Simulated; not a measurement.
## NbAs: the effect of functional

NbAs:

```
Nb As
1.0
    -1.70252    1.70252    5.76107
     1.70252   -1.70252    5.76107
     1.70252    1.70252   -5.76107
Nb As
2 2
Direct
  0.50000 0.00000 0.50000
  0.75000 0.75000 0.00000
  0.91600 0.41600 0.50000
  0.16600 0.16600 0.00000
```

The cell isn't the ideal one: volume scaled by 0.96.

Alike in all runs:

```yaml
Program: an electronic-structure code
Task: single point
Potentials_or_basis: all-electron LAPW, scalar-relativistic
Basis_error_allowed: 0.002 eV/atom
k_mesh: 11 × 11 × 11
Occupations: fermi-dirac, width 0.05 eV
Spin: no spin polarisation
```

```tsv
functional	cutoff	gap on the mesh (eV)	pressure (GPa)	largest force (eV/Å)
LDA	254 eV (chosen from the basis error)	none	1.7	0.33
PBEsol	255 eV (chosen from the basis error)	0.03	5.2	0.34
r2SCAN	255 eV (chosen from the basis error)	?	?	?
```

Question: What does the run with functional r2SCAN give?

Answer: gap on the mesh none; pressure 10.0 GPa; largest force 0.33 eV/Å.

Caveats: an odd mesh through Γ misses points on the zone boundary, where band edges often lie (some runs).

A gap of «none» marks a metal or a gap under the smearing width.

Wall-clock times with 4 atoms in the input: PBEsol single point, 2.1 min; r2SCAN single point, 2.7 min; LDA single point, 2.8 min. They ran on 2 threads of AMD EPYC 7R43 (Zen 3). The times give a sense of scale, and aren't a controlled comparison. The hosts were shared with other jobs. The program was a development build.
